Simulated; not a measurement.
The system is Pa.

```xyz
1
Lattice="-1.9625 1.9625 1.6190 1.9625 -1.9625 1.6190 1.9625 1.9625 -1.6190" Properties=species:S:1:pos:R:3 pbc="T T T"
Pa    0.0000    0.0000    0.0000
```

Base run:

```yaml
Program: an electronic-structure code
Functional: r2SCAN
Potentials_or_basis: built-in PAW
Cutoff: "500 eV (not typed: the program's choice for these potentials)"
k_mesh: 8 × 8 × 8
Occupations: fermi-dirac, width 0.05 eV
Spin: no spin polarisation
```

Its results: band gap on the k mesh none (metal or under the smearing width); pressure -2.0 GPa.

Question: The run is repeated on the same cell with these changes: spin from no spin polarisation to spin-orbit coupling, no magnetisation; potential files from those of the base run to others of the same set. What comes out?

Answer: Band gap on the k mesh none (metal or under the smearing width); pressure -1.3 GPa.

Caveats: the magnetic or orbital state may not be the lowest; the PAW data sets come from PBE, with cores solved anew for the run's functional, which leaves a small shift of forces and pressure; spin-orbit coupling is left out, which moves the levels of the heavy elements (some runs).

Wall time of the runs: r2SCAN band structure, 4.9 s; r2SCAN band structure with spin-orbit coupling, 21 s. They ran on 2 threads of Arm Neoverse V2. This isn't a like-for-like benchmark. The hosts were shared with other jobs. The program was a development build.
